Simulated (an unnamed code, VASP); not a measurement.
## Cu in VASP and in the unnamed code

File INCAR:

```
SYSTEM = Cu
  ALGO = Normal
  EDIFF = 1E-6
  EDIFFG = -0.002
  ENCUT = 600
  GGA = CA
  IBRION = 2
  ISIF = 3
  ISMEAR = 0
  LASPH = .True.
  LCHARG = .False.
  LREAL = .False.
  LWAVE = .False.
  NELM = 80
  NSW = 100
  PREC = Accurate
  SIGMA = 0.1
```

Contents of KPOINTS:

```
k-points
0
Gamma
  20 20 20
  0 0 0
```

Contents of POSCAR:

```
Cu
1.0
    0.0000000000      1.7598111920      1.7598111920
    1.7598111920      0.0000000000      1.7598111920
    1.7598111920      1.7598111920      0.0000000000
Cu
1
Direct
    0.0000000000      0.0000000000      0.0000000000
```

Input for the unnamed code:

```yaml
crystal:
  lattice:
    - [0.0, 1.759811192, 1.759811192]
    - [1.759811192, 0.0, 1.759811192]
    - [1.759811192, 1.759811192, 0.0]
  atoms:
    - { symbol: Cu, position: [0.0, 0.0, 0.0] }
basis:
  ecutwfc: 420
kpoints:
  mp_grid: { grid: [20, 20, 20] }
hamiltonian:
  xc: lda
  pseudopotentials: { kind: paw, paw: { folder: soft_1 } }
scf:
  occupations: { method: gaussian, width: 0.1 }
output:
  forces: true
  stress: true
  eigenvalues: true
  write_density: true
  write_potential: true
  elf: true
  volumetric_format: npy
relax:
  adjacent_minimum: "off"
  f_tol: 0.002
  max_steps: 80
  cell: { stress_tol: 0.02 }
```

Alike in both runs: task relaxation of cell and atoms; functional LDA; k mesh 20 × 20 × 20; occupations gaussian, width 0.1 eV; no spin polarisation.

|  | VASP | unnamed code |
| --- | --- | --- |
| version | VASP 6.6.1 | unnamed code |
| potentials or method | VASP PAW LDA potentials, release 64 (Cu) | scalar-relativistic, plane waves, PAW |
| plane-wave cutoff (eV) | 600 | 420 |
| valence electrons in the cell | 11 | 19 |

|  | VASP | unnamed code | unnamed code less VASP |
| --- | --- | --- | --- |
| gap on the k mesh at the Fermi level, each at its own relaxed structure (eV) | none | none | - |
| relaxed volume (Å³/atom) | 10.94 | 10.88 | -0.055 |
| relaxed cell length with the largest relative difference (Å) | 2.492 | 2.488 | -0.0041 |

A gap of «none» marks a metal or a gap that the smearing closes. The two sets of potentials don't hold the same shells in valence. The unnamed code warned: «pseudo_functional_mismatch».

How long it took:

- unnamed code: 4.5 s of wall time on 2 threads of an Intel Xeon at 2.3 GHz, started by `dft run input.yaml --threads 2 --pin off --max-ram 6144MiB --backend cpu --events-out ev --progress --plain --runs-dir out`.

Each run was timed once on a shared host, so it is rough. The unnamed code's time covers its whole relaxation, of 4 steps. The unnamed code was a development build. These times show the scale of the cost.
